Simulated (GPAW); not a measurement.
## Sn: relaxation of cell and atoms with PBEsol

The system is Sn.

```
Sn
1.0
    -1.89465    1.89465    1.89465
     1.89465   -1.89465    1.89465
     1.89465    1.89465   -1.89465
Sn
1
Direct
  0.00000 0.00000 0.00000
```

This isn't the form of Sn at room conditions, which is tetragonal (white tin).

| Property | Result |
| --- | --- |
| Program | GPAW 26.7.0 |
| Task | relaxation of cell and atoms |
| Functional | PBEsol |
| Potentials or basis | PAW data sets generated in the run's folder for this functional |
| Cutoff | 600 eV |
| Basis | pw |
| k mesh | 10 × 10 × 10 |
| Occupations | fermi-dirac, width 0.05 eV |
| Spin | no spin polarisation |
| Maxiter | 150 |
| Optimizer | BFGS |
| Fmax | 0.02 eV/Å |
| Max steps | 60 |
| Convergence | density=1e-05 forces=0.0001 |

```
Relaxed volume                         : 25.85 Å³/atom
Relaxed cell                           : a = 3.226 Å, b = 3.226 Å, c = 3.226 Å, α = 109.47°, β = 109.47°, γ = 109.47°
Space group after relaxing (to 0.05 Å) : Im-3m (No. 229)
Energy gained by relaxing              : 11.0 meV/atom
Ionic steps                            : 4
Pressure after relaxing                : 0.0 GPa
Band gap on the k mesh                 : none (metal or under the smearing width)
```

The path:
```csv
step,energy change (eV),largest force (eV/Å),pressure (GPa),volume (Å³)
1,0.0000,0.0000,-2.41,27.20
2,-0.0061,0.0000,-1.66,26.73
3,-0.0110,0.0000,0.16,25.77
4,-0.0110,0.0000,-0.01,25.85
```

Final structure:
```
CELL_PARAMETERS angstrom
-1.86271 1.86271 1.86271
1.86271 -1.86271 1.86271
1.86271 1.86271 -1.86271
ATOMIC_POSITIONS crystal
Sn 0.00000 0.00000 0.00000
```

Levels at points of the mesh, in eV from the Fermi level:
| k point | band 3 | band 4 | band 5 | band 6 | band 7 | band 8 | band 9 | band 10 |
| --- | --- | --- | --- | --- | --- | --- | --- | --- |
| (0.00, 0.00, 0.00) | -21.47 | -21.31 | -21.31 | -11.43 | 8.44 | 8.44 | 8.44 | 12.36 |
| (0.50, 0.50, 0.00) | -21.32 | -21.32 | -21.21 | -6.43 | -4.67 | 3.79 | 5.63 | 8.27 |
| (0.50, 0.50, 0.50) | -21.23 | -21.23 | -21.23 | -2.15 | -0.52 | -0.52 | -0.52 | 3.85 |

It took 21 s on 1 thread of Intel(R) Xeon(R) 6975P-C (Granite Rapids), on a shared host, peak memory 0.17 GiB.

Caveat: the real-space grid changes only in steps as the cell moves.
